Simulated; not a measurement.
## CaHg2 under changes of volume

One of the cells (30.284 Å³/atom); the others are scaled copies at fixed shape and fractional positions:

```
CELL_PARAMETERS angstrom
5.40581 0.00000 0.00000
-2.70290 4.68157 0.00000
0.00000 0.00000 3.58987
ATOMIC_POSITIONS crystal
Hg 0.33333 0.66667 0.05317
Hg 0.66667 0.33333 0.94683
Ca 0.00000 0.00000 0.00000
```

The cell comes from a database or a generator and needn't be the stable form of this composition.

```yaml
Program: an electronic-structure code
Functional: PBE
Potentials_or_basis: built-in PAW
Cutoff: "420 eV (not typed: the program's choice for these potentials)"
k_mesh: 6 × 6 × 8
Occupations: fermi-dirac, width 0.05 eV
Spin: no spin polarisation
```

| volume (Å³/atom) | energy over the lowest point (meV/atom) | pressure (GPa) | largest force (eV/Å) |
| --- | --- | --- | --- |
| 28.467 | ? | ? | ? |
| 29.072 | 5.69 | 1.4 | 0.065 |
| 29.678 | 1.77 | 0.7 | 0.056 |
| 30.284 | 0.00 | 0.2 | 0.047 |
| 30.889 | 0.11 | -0.3 | 0.039 |
| 31.495 | 1.86 | -0.7 | 0.032 |
| 32.101 | 5.07 | -1.0 | 0.024 |

Task: What does the run at 28.467 Å³/atom give?

Result: Energy over the lowest point 12.11 meV/atom; pressure 2.1 GPa; largest force 0.076 eV/Å.

Worked out: A Birch-Murnaghan fit of order 3 (a polynomial in V^(-2/3)) to the other rows has its minimum at 30.55 Å³/atom with B0 = V·E''(V) = 24 GPa and B' = 5.6 at fixed shape and positions, which overstates the stiffness. It gives 12.04 meV/atom at 28.467 Å³/atom, against the run's 12.11, and -dE/dV = 2.0 GPa, against 2.1.

Energies are extrapolated to zero smearing.

Time and hardware: 7 timed runs behind this (PBE single point; inputs of 3 atoms) needed 1.6 to 2.6 s of wall time each (median 2.1 s), on 2 threads of Intel Xeon 6975P-C (Granite Rapids). Launch command: `dft run input.yaml --threads 2 --pin off --max-ram 5120MiB --backend cpu --events-out ev --progress --plain --runs-dir out`. The hosts were shared, so the times are rough. The program was a development build.
